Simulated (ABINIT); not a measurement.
## SmO: single point with PBE

Crystal: SmO.

```xyz
2
Lattice="0.0000 2.5160 2.5160 2.5160 0.0000 2.5160 2.5160 2.5160 0.0000" Properties=species:S:1:pos:R:3 pbc="T T T"
Sm    0.0000    0.0000    0.0000
O     2.5160    2.5160    2.5160
```

| Item | Value |
| --- | --- |
| Program | ABINIT 10.8.3 (patched build) |
| Task | single point |
| Functional | PBE |
| Potentials or basis | JTH PAW PBE v2.0 |
| Cutoff | 626 eV |
| k mesh | 9 × 9 × 9 |
| Occupations | fermi-dirac, width 0.05 eV |
| Spin | collinear spin, ferromagnetic start |
| Starting moments | [5.0, 0.0] μB |

The pressure is 0.0 GPa and the band gap on the k mesh is none (metal or under the smearing width). The net moment is 5.82 μB per cell and the site moments are Sm +5.58; O -0.09 μB. The valence electrons inside the program's atomic spheres are Sm 13.56; O 4.51.

Levels at points of the mesh, in eV from the Fermi level:
Spin up:
| k point | band 10 | band 11 | band 12 | band 13 | band 14 | band 15 | band 16 | band 17 | band 18 | band 19 |
| --- | --- | --- | --- | --- | --- | --- | --- | --- | --- | --- |
| (0.00, 0.00, 0.00) | -0.28 | -0.28 | -0.28 | -0.03 | 0.31 | 0.31 | 0.31 | 1.34 | 1.34 | 1.34 |
Spin down:
```tsv
k point	band 6	band 7	band 8	band 9	band 10	band 11
(0.00, 0.00, 0.00)	-4.11	-4.11	-4.11	1.04	2.38	2.38
```

It took 3 min on 1 thread of Arm Neoverse V1, with other jobs on the host, peak memory 0.2 GiB.

Caveat: the magnetic or orbital state may not be the lowest; spin-orbit coupling is left out, which moves the levels of the heavy elements; without U or exact exchange the f levels are misplaced, which can close gaps and shift moments and volumes. The state reached can hang on the start; a lower one may exist.
